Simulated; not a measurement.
**Si2N2O: a short molecular-dynamics run**

Aim: set Si2N2O (a database structure, 10 atoms, not relaxed) in motion for 20 steps of 1 fs under a Langevin thermostat at 300 K, and see how temperature, energy and positions respond.

All numbers below are computed with an electronic-structure code (DFT PBE, plane waves, PAW, scalar-relativistic, no spin polarisation).

## Step 1: The structure to begin with

The cell holds 10 atoms (N4O2Si4): a = 5.146 Å, b = 5.146 Å, c = 4.778 Å, α = 90.00°, β = 90.00°, γ = 63.29°.

Coordinates:

```
O Si N
1.0
     4.38095    2.69978    0.00000
     4.38095   -2.69978    0.00000
     0.00000    0.00000   -4.77760
O Si N
2 4 4
Direct
  0.21700 0.78300 0.77000
  0.78300 0.21700 0.27000
  0.32600 0.03200 0.70300
  0.67400 0.96800 0.20300
  0.96800 0.67400 0.70300
  0.03200 0.32600 0.20300
  0.34190 0.08790 0.36000
  0.65810 0.91210 0.86000
  0.91210 0.65810 0.36000
  0.08790 0.34190 0.86000
```

## Step 2: Molecular dynamics

File input.yaml:

```yaml
crystal:
  lattice:
    - [4.380953, 2.69978, 0.0]
    - [4.380953, -2.69978, 0.0]
    - [0.0, 0.0, -4.777601]
  atoms:
    - { symbol: O, position: [0.217, 0.783, 0.77] }
    - { symbol: O, position: [0.783, 0.217, 0.27] }
    - { symbol: Si, position: [0.326, 0.032, 0.703] }
    - { symbol: Si, position: [0.674, 0.968, 0.203] }
    - { symbol: Si, position: [0.968, 0.674, 0.703] }
    - { symbol: Si, position: [0.032, 0.326, 0.203] }
    - { symbol: "N", position: [0.3419, 0.0879, 0.36] }
    - { symbol: "N", position: [0.6581, 0.9121, 0.86] }
    - { symbol: "N", position: [0.9121, 0.6581, 0.36] }
    - { symbol: "N", position: [0.0879, 0.3419, 0.86] }
kpoints:
  mp_grid: { grid: [3, 3, 3] }
magnetization:
  spin_polarized: false
scf:
  occupations: { method: cold, width: 0.15 }
hamiltonian:
  pseudopotentials: { kind: paw }
  xc: pbe
basis:
  ecutwfc: 420
md:
  timestep: 1.0
  n_steps: 20
  ensemble: nvt_langevin
  temperature: 300.0
  initial_velocities: maxwell_boltzmann
  seed: 347180
```

The run is started by

```
> dft run input.yaml --threads 2 --pin off --max-ram 2560MiB --backend cpu --events-out ev --progress --plain --runs-dir out
```

The program printed (excerpt; [...] marks lines left out):

```text
Warning: md: disabling space-group detection — thermal motion breaks the input geometry's symmetry, so no spatial operation reduces the k-mesh or symmetrises the density; time reversal is kept, so that k and −k are solved as one point where they differ and the mesh holds both, and exact [...]
Warning: RAYON_NUM_THREADS=2 ignored (pool sized by the plan → 2); use --threads N
[...]
Pseudopotentials: kind: paw
Pseudopotential: O, paw, valence charge 6, recommended cutoff 420 eV (normal), O.paw
Pseudopotential: Si, paw, valence charge 4, recommended cutoff 420 eV (normal), Si.paw
Pseudopotential: N, paw, valence charge 5, recommended cutoff 420 eV (normal), N.paw
Functional definition: PBE
[...]
Crystal: 10 atoms, lattice volume = 113.015 Å³
Basis set: ecut = 420 eV, 2209 PW (Γ), exchange–correlation on 72×72×64 points (8 copies of the dense FFT grid, shifted against one another)
Bands: 34, of which v1, the nominal top of the filled ones, is band 24 counted from 1 (23 counted from 0)
Symmetry: 1 space group operations
k-points: 14 of 27 (time reversal used)
[...]
SCF iter   1: F=—  HF=-5224.800345 eV  |F-HF|=—  |Δ(HF+E_count)|=         —  Δρ=2.17e-3  dr2=2.41e-3  ethr=1.77e-3  ⟨swp⟩=6.9  Hψ=2583  notcnv=0
[...]
md step     0: t =     0.00 fs  T =   270.0 K  F+E_penalty+E_count = -5224.80295867 eV  E_kin = 0.349002 eV  (8 SCF iters)
[...]
md step     5: t =     5.00 fs  T =   230.6 K  F+E_penalty+E_count = -5224.72943136 eV  E_kin = 0.298090 eV  (5 SCF iters)
[...]
md step    10: t =    10.00 fs  T =   209.2 K  F+E_penalty+E_count = -5224.69546213 eV  E_kin = 0.270393 eV  (7 SCF iters)
[...]
md step    15: t =    15.00 fs  T =   223.9 K  F+E_penalty+E_count = -5224.71443268 eV  E_kin = 0.289384 eV  (5 SCF iters)
[...]
md step    19: t =    19.00 fs  T =   228.5 K  F+E_penalty+E_count = -5224.69038956 eV  E_kin = 0.295395 eV  (6 SCF iters)
[...]
md step    20: t =    20.00 fs  T =   211.8 K  F+E_penalty+E_count = -5224.68044301 eV  E_kin = 0.273759 eV  (7 SCF iters)
SCF converged after 7 iterations
Stability not checked: this state was not tested for a lower state beside it, because cold or Methfessel-Paxton smearing, or corrected tetrahedra, fill the levels in a way that the test cannot read (fill_not_monotonic; see scf.lower_state_search)
Free energy (F): -5224.680443 eV
[...]
E sigma→0 (E₀):  -5224.680443 eV
Fermi energy:    8.723525 eV
Step filling:    the computed levels leave a gap of 5.2870 eV = 35.2 smearing widths at the electron count; against every level under it full and every level over it empty, smearing changes F+E_penalty+E_count by +6.83e-140 meV and its σ→0 estimate by -2.73e-135 meV
[...]
--- Forces (eV/Å), atoms counted from 1 ---
  atom   1  O      0.84354644     0.41798126    -0.06296211
  atom   2  O      0.14537095    -1.33560716    -0.61969755
  atom   3  Si     0.35356266    -0.52013649    -0.76425485
  atom   4  Si    -2.02039927     0.24363529     0.23801641
  atom   5  Si     0.10177483    -0.36269958     2.28441366
  atom   6  Si     1.93501718     0.09510730     0.12721488
  atom   7  N      0.31107321     0.86180147    -0.62284967
  atom   8  N     -0.49879340     0.01320570     0.51436784
[...]
--- MD trajectory: 20 steps, t = 0.0 → 20.0 fs ---
  final state: T = 211.8 K   F+E_penalty+E_count = -5224.68044301 eV   E_kin = 0.273759 eV
```

Run time: 73 s. Hardware: 2 threads of Arm Neoverse N1, shared host; peak memory 0.36 GiB.

## Step 3: Frames and traces

The trajectory, every 2 steps (energies from step 0); msd is the mean square displacement from the start, the centre of mass held:

```csv
time (fs),T (K),potential energy change (meV/atom),msd Si (Å²),msd N (Å²),msd O (Å²)
0.0,270,0.0,0.000,0.000,0.000
2.0,255,1.5,0.000,0.000,0.000
4.0,258,5.2,0.000,0.001,0.000
6.0,206,9.2,0.001,0.001,0.001
8.0,210,11.0,0.002,0.002,0.001
10.0,209,10.7,0.002,0.003,0.001
12.0,233,9.8,0.003,0.004,0.002
14.0,224,9.1,0.004,0.004,0.002
16.0,249,8.8,0.005,0.005,0.003
18.0,230,10.2,0.006,0.006,0.004
20.0,212,12.3,0.007,0.006,0.004
```

time (fs), T (K) and a bar:
```
      0.0        270 ##############################
      1.0        263 ###########################
      2.0        255 ########################
      3.0        250 ######################
      4.0        258 #########################
      5.0        231 ##############
      6.0        206 ####
      7.0        198 
      8.0        210 #####
      9.0        209 #####
     10.0        209 #####
     11.0        224 ###########
     12.0        233 ###############
     13.0        248 #####################
     14.0        224 ###########
     15.0        224 ###########
     16.0        249 #####################
     17.0        242 ##################
     18.0        230 #############
     19.0        229 #############
     20.0        212 ######
```

## Step 4: Frames from the trajectory

Positions (Å) and forces (eV/Å):

```xyz
10
Lattice="4.381 2.700 0.000 4.381 -2.700 0.000 0.000 0.000 -4.778" Properties=species:S:1:pos:R:3:forces:R:3 pbc="T T T" time_fs=2.0 T=255 dE=0.0152
O     4.386   -1.525   -3.684   -0.327   -0.032    0.259
O     4.382    1.534   -1.296   -0.015   -0.099    0.213
Si    1.575    0.800   -3.354   -1.792    0.583   -0.493
Si    7.196   -0.799   -0.975    1.365   -0.383   -0.406
Si    7.186    0.789   -3.365    1.772    0.940   -0.733
Si    1.563   -0.800   -0.960   -1.177   -0.340   -1.084
N     1.887    0.695   -1.713   -0.034   -0.216    0.550
N     6.882   -0.701   -4.102    0.098    0.141    0.132
N     6.871    0.685   -1.730   -0.247    0.291    0.978
N     1.883   -0.673   -4.106    0.358   -0.886    0.585
10
Lattice="4.381 2.700 0.000 4.381 -2.700 0.000 0.000 0.000 -4.778" Properties=species:S:1:pos:R:3:forces:R:3 pbc="T T T" time_fs=5.0 T=231 dE=0.0735
O     4.393   -1.520   -3.691   -0.704   -0.110    0.316
O     4.381    1.543   -1.305    0.004   -0.212    0.202
Si    1.580    0.811   -3.346   -2.152    0.076   -0.101
Si    7.202   -0.809   -0.982    1.115    0.230    0.030
Si    7.177    0.781   -3.378    2.093    1.189   -0.508
Si    1.551   -0.811   -0.948   -0.765    0.204   -1.462
N     1.886    0.706   -1.698   -0.435   -0.926    0.204
N     6.891   -0.723   -4.090    0.588    0.834   -0.575
N     6.860    0.687   -1.741   -0.154   -0.014    1.319
N     1.881   -0.663   -4.101    0.410   -1.271    0.576
10
Lattice="4.381 2.700 0.000 4.381 -2.700 0.000 0.000 0.000 -4.778" Properties=species:S:1:pos:R:3:forces:R:3 pbc="T T T" time_fs=8.0 T=210 dE=0.1103
O     4.390   -1.513   -3.696   -0.643   -0.123    0.308
O     4.377    1.552   -1.311    0.099   -0.401    0.109
Si    1.577    0.821   -3.341   -2.263   -0.384    0.206
Si    7.211   -0.820   -0.987    0.609    0.747    0.247
Si    7.174    0.776   -3.394    2.064    1.325    0.023
Si    1.537   -0.821   -0.941   -0.210    0.465   -1.564
N     1.881    0.709   -1.681   -0.675   -1.179   -0.235
N     6.903   -0.740   -4.083    0.817    1.160   -0.942
N     6.854    0.689   -1.748   -0.087   -0.286    1.405
N     1.876   -0.661   -4.094    0.289   -1.324    0.443
10
Lattice="4.381 2.700 0.000 4.381 -2.700 0.000 0.000 0.000 -4.778" Properties=species:S:1:pos:R:3:forces:R:3 pbc="T T T" time_fs=10.0 T=209 dE=0.1075
O     4.385   -1.508   -3.700   -0.428   -0.090    0.299
O     4.376    1.558   -1.312    0.154   -0.572   -0.025
Si    1.572    0.828   -3.336   -2.176   -0.598    0.199
Si    7.220   -0.826   -0.991    0.072    0.930    0.349
Si    7.176    0.775   -3.405    1.927    1.315    0.440
Si    1.527   -0.828   -0.940    0.235    0.571   -1.318
N     1.874    0.705   -1.671   -0.653   -1.028   -0.436
N     6.914   -0.746   -4.081    0.780    1.135   -0.986
N     6.852    0.690   -1.749   -0.014   -0.476    1.312
N     1.873   -0.663   -4.086    0.102   -1.187    0.166
10
Lattice="4.381 2.700 0.000 4.381 -2.700 0.000 0.000 0.000 -4.778" Properties=species:S:1:pos:R:3:forces:R:3 pbc="T T T" time_fs=12.0 T=233 dE=0.0982
O     4.380   -1.503   -3.703   -0.109   -0.034    0.277
O     4.375    1.565   -1.311    0.209   -0.763   -0.175
Si    1.566    0.834   -3.331   -1.962   -0.736    0.110
Si    7.229   -0.832   -0.993   -0.575    1.018    0.381
Si    7.181    0.776   -3.415    1.686    1.223    0.932
Si    1.519   -0.834   -0.940    0.666    0.604   -0.951
N     1.865    0.697   -1.660   -0.495   -0.653   -0.607
N     6.925   -0.749   -4.079    0.636    0.942   -0.911
N     6.851    0.692   -1.748    0.098   -0.690    1.113
N     1.870   -0.668   -4.076   -0.153   -0.913   -0.169
10
Lattice="4.381 2.700 0.000 4.381 -2.700 0.000 0.000 0.000 -4.778" Properties=species:S:1:pos:R:3:forces:R:3 pbc="T T T" time_fs=15.0 T=224 dE=0.0885
O     4.373   -1.493   -3.704    0.433    0.092    0.199
O     4.376    1.573   -1.313    0.062   -1.025   -0.398
Si    1.552    0.839   -3.321   -1.299   -0.797   -0.197
Si    7.241   -0.835   -0.995   -1.336    0.895    0.373
Si    7.195    0.782   -3.429    1.085    0.818    1.616
Si    1.507   -0.842   -0.941    1.384    0.547   -0.480
N     1.854    0.685   -1.647   -0.222   -0.077   -0.779
N     6.943   -0.751   -4.082    0.273    0.567   -0.520
N     6.853    0.689   -1.742    0.187   -0.712    0.669
N     1.867   -0.680   -4.065   -0.568   -0.309   -0.483
10
Lattice="4.381 2.700 0.000 4.381 -2.700 0.000 0.000 0.000 -4.778" Properties=species:S:1:pos:R:3:forces:R:3 pbc="T T T" time_fs=18.0 T=230 dE=0.1021
O     4.372   -1.480   -3.702    0.799    0.260    0.066
O     4.378    1.579   -1.316    0.075   -1.245   -0.570
Si    1.534    0.838   -3.313   -0.343   -0.683   -0.594
Si    7.250   -0.834   -0.997   -1.879    0.545    0.312
Si    7.212    0.793   -3.438    0.499    0.073    2.099
Si    1.501   -0.846   -0.945    1.847    0.235   -0.100
N     1.845    0.671   -1.642    0.123    0.571   -0.752
N     6.963   -0.751   -4.089   -0.193    0.205    0.106
N     6.866    0.682   -1.732    0.087   -0.415    0.237
N     1.863   -0.700   -4.054   -1.015    0.453   -0.804
10
Lattice="4.381 2.700 0.000 4.381 -2.700 0.000 0.000 0.000 -4.778" Properties=species:S:1:pos:R:3:forces:R:3 pbc="T T T" time_fs=20.0 T=212 dE=0.1225
O     4.374   -1.474   -3.698    0.844    0.418   -0.063
O     4.378    1.580   -1.321    0.145   -1.336   -0.620
Si    1.522    0.835   -3.310    0.354   -0.520   -0.764
Si    7.253   -0.832   -0.996   -2.020    0.244    0.238
Si    7.224    0.800   -3.441    0.102   -0.363    2.284
Si    1.501   -0.849   -0.948    1.935    0.095    0.127
N     1.841    0.664   -1.643    0.311    0.862   -0.623
N     6.976   -0.750   -4.094   -0.499    0.013    0.514
N     6.876    0.677   -1.725   -0.006   -0.131   -0.026
N     1.856   -0.709   -4.045   -1.165    0.717   -1.068
```

## Step 5: Results

```
                             quantity                          value
                               length               20 steps of 1 fs
     temperature, first and last step                  270 and 212 K
             temperature, second half  mean 229 K, from 209 to 249 K
        potential energy, second half    +10 meV/atom from the start
mean square displacement, second half  Si 0.005, N 0.005, O 0.003 Å²
```

Against a set 300 K the second half averages 229 K with a spread of 12 K (in equilibrium 10 atoms would scatter by about 77 K, over a far longer run); 10 meV/atom has gone into potential energy, and a thermostat that acts over some 100 fs has not made it up in 20 fs. The farthest move is 0.12 Å, against a mean nearest distance of 1.6 Å at the start: no atom has changed site so far. 20 fs on 10 atoms is far too short and small for converged averages. The k-mesh is coarse for this cell.
